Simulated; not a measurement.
Relaxation of Sn$_{3}$Pd

Level of theory: DFT r2SCAN, scalar-relativistic, plane waves, PAW. Settings: 500 eV cutoff, 10×10×10 k-mesh, Gaussian smearing of 0.10 eV, no spin polarisation.

What was changed in Cu3Pd: Cu → Sn on all its sites, cell and atoms relaxed.

Command:

```bash
dft run input.yaml --threads 1 --pin off --max-ram 2560MiB --backend cpu --events-out ev --progress --plain --runs-dir out
```

Input:

```yaml
crystal:
  lattice:
    - [4.513812259, 0.0, 0.0]
    - [0.0, 4.513812259, 0.0]
    - [0.0, 0.0, 4.513812259]
  atoms:
    - { symbol: Sn, position: [0.0, 0.5, 0.5] }
    - { symbol: Sn, position: [0.5, 0.0, 0.5] }
    - { symbol: Sn, position: [0.5, 0.5, 0.0] }
    - { symbol: Pd, position: [0.0, 0.0, 0.0] }
basis:
  ecutwfc: 500
kpoints:
  mp_grid: { grid: [10, 10, 10] }
hamiltonian:
  xc: r2scan
scf:
  occupations: { method: gaussian, width: 0.1 }
output:
  forces: true
  stress: true
  eigenvalues: true
relax:
  adjacent_minimum: "off"
  f_tol: 0.01
  max_steps: 60
  cell: { stress_tol: 0.1 }
```

F is the free energy. Steps run on the plane waves of an earlier cell, but the last one, and at times one on the way, on a freshly chosen basis, so a repeated geometry can differ a little in energy.

Steps:

```csv
step,F − F(1) (eV),largest force component (eV/Å),V (Å³/atom),P (GPa)
1,0.0000,0.000,22.992,-0.27
2,-0.0004,0.000,22.842,0.19
3,-0.0004,0.000,22.903,0.00
4,-0.0003,0.000,22.903,0.00
```

Relaxed structure:

```cif
data_structure
_symmetry_space_group_name_H-M 'P 1'
_symmetry_Int_Tables_number 1
_cell_length_a 4.5080
_cell_length_b 4.5080
_cell_length_c 4.5080
_cell_angle_alpha 90.000
_cell_angle_beta 90.000
_cell_angle_gamma 90.000
_cell_volume 91.61
loop_
_atom_site_label
_atom_site_type_symbol
_atom_site_fract_x
_atom_site_fract_y
_atom_site_fract_z
_atom_site_occupancy
Sn1 Sn 0.00000 0.50000 0.50000 1
Sn2 Sn 0.50000 0.00000 0.50000 1
Sn3 Sn 0.50000 0.50000 0.00000 1
Pd1 Pd 0.00000 0.00000 0.00000 1
```

It takes space group Pm-3m (No. 221, cubic). The conventional cell has a = 4.508 Å, b = 4.508 Å, c = 4.508 Å, α = 90.00°, β = 90.00°, γ = 90.00°. Sn (site symmetry 4/mmm) has 8 Sn at 3.19 Å and 4 Pd at 3.19 Å as nearest neighbours. Around Pd (site symmetry m-3m) lie 12 Sn at 3.19 Å.

The run converged. Time: 51 s on 1 thread of Oxide Virtual Turin-like Processor (Zen 5), on a shared host, peak memory 0.73 GiB.